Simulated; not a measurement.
## YZn, one cell by several methods

```
Y Zn
1.0
     3.41987    0.00000    0.00000
     0.00000    3.41987    0.00000
     0.00000    0.00000    3.56237
Y Zn
1 1
Direct
  0.00000 0.00000 0.00000
  0.50000 0.50000 0.50000
```

Atom numbers follow the list: Y1, Zn2.

Structure from Materials Project entry mp-2516 (possibly hypothetical), not relaxed further. The listed cell was then made from it by scaling, straining or moving an atom.

Spin polarisation is left out, and whether a magnetic state lies lower isn't shown here.

Methods: DFT, PBEsol, PAW with the program's default frozen-core files, scalar-relativistic; DFT, PBEsol, all-electron PAW with datasets made for the crystal, scalar-relativistic; DFT, PBEsol, all-electron LAPW, scalar-relativistic.

For PAW: a Γ-centred 10×10×10 k mesh, Fermi–Dirac smearing of 0.05 eV, cutoff 420 eV, no spin polarisation; the PAW files were made with PBE, and the program remakes their frozen cores for this functional. The crystal-made all-electron datasets (AE datasets) take a cutoff of 240 eV at this cell. LAPW targets a basis error of 0.5 meV/atom. The runs share mesh, smearing and spin set-up. Plane-wave (PAW) pressures include the program's estimate of the Pulay term.

Stress and pressure are positive in compression.

The change that made this cell: x and y strained by -4 %, z held.

No spin–orbit coupling: at heavy atoms the gradients can be off by tens of per cent for that reason.

In a metal, gradients converge slowly with the k mesh: the values move by tens of per cent from one mesh to another, at times in sign, so only the comparison on one mesh counts.

```json
{"quantity": "pressure (GPa)", "PAW": "3.36", "AE datasets": "3.36", "LAPW": "3.36"}
{"quantity": "stress xx (GPa)", "PAW": "3.85", "AE datasets": "3.84", "LAPW": "3.84"}
{"quantity": "stress zz (GPa)", "PAW": "2.40", "AE datasets": "2.39", "LAPW": "2.39"}
{"quantity": "field gradient Vzz at Y1 (10²¹ V/m²)", "PAW": "-1.70", "AE datasets": "-1.68", "LAPW": "–"}
{"quantity": "field gradient Vzz at Zn2 (10²¹ V/m²)", "PAW": "-0.52", "AE datasets": "-0.52", "LAPW": "–"}
```

Timing: 3 timed runs behind this (inputs of 2 atoms) took 10 to 63 s of wall time each, on one thread of Arm Neoverse N1. Launch command: `dft run input.yaml --threads 1 --pin off --max-ram 2048MiB --backend cpu --events-out ev --progress --plain --runs-dir out`. The hosts were shared, and the program was a development build.
